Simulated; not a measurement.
# Does BaPbO3 in Imma form from BaO2 and PbO?

Plane-wave DFT with scalar-relativistic PAW potentials, cutoff 420 eV, Γ-centred meshes chosen by cell and gap, Gaussian smearing with energies taken to zero width. Every cell was relaxed (cell and atoms) in a run of its own, within the symmetry of its start. Functional: PBE.

The ternary relaxed to Imma, 10 atoms in the computed cell, a = 6.118 Å, b = 8.652 Å, c = 6.199 Å; sites (symmetry × multiplicity) Ba mm2 × 4, Pb 2/m.. × 4, O .2. × 8 + mm2 × 4.

Total energies hold large constants for each element; a whole number of eV per atom of each element is taken off below, which cancels in a balanced reaction.

| compound | lowest structure computed | structures tried | V (Å³/atom) | gap on mesh (eV) | E (eV per formula unit, common shift removed) |
| --- | --- | --- | --- | --- | --- |
| BaPbO3 | Imma | 2 | 16.41 | 0.21 | -8.2539 |
| BaO2 | I4/mmm | 6 | 16.97 | 2.31 | -5.1228 |
| PbO | P4/nmm | 8 | 22.87 | 1.77 | -2.5736 |

Problem. Balance the reaction and work out its energy at 0 K.

Solution. The balance is BaO2 + PbO → BaPbO3. ΔE = -0.557 eV per formula unit, -111 meV/atom, and the volume changes by -15.1 %. The ternary lies below these binaries, so it can form from them; whether it is stable also hangs on other ternaries and on other oxidation states, which this balance leaves out. Against the elements it is bound by 1.68 eV/atom, 15 times the size of this reaction energy: most of the binding is already in the binaries, and stability is decided by the small rest. A lower form of a binary that wasn't tried would raise the value, and a lower form of the ternary would lower it.

Spin-orbit coupling is left out, which matters for the bands of heavy elements. Each cell of PbO holds layers, and where no dispersion correction was added their binding is poorly described. For Tl, Pb and Bi spin-orbit coupling shifts energies too.

Run times: 6 timed runs behind this took 3.5 s to 4 min of wall time each (median 30 s), on 1 to 2 threads of Arm Neoverse V1 or Arm Neoverse V2 (where recorded). Launch command of the longest: `dft run input.yaml --threads 2 --pin off --max-ram 5120MiB --backend cpu --events-out ev --progress --plain --runs-dir out`. Some hosts were shared, so the times are rough. The program was a development build.
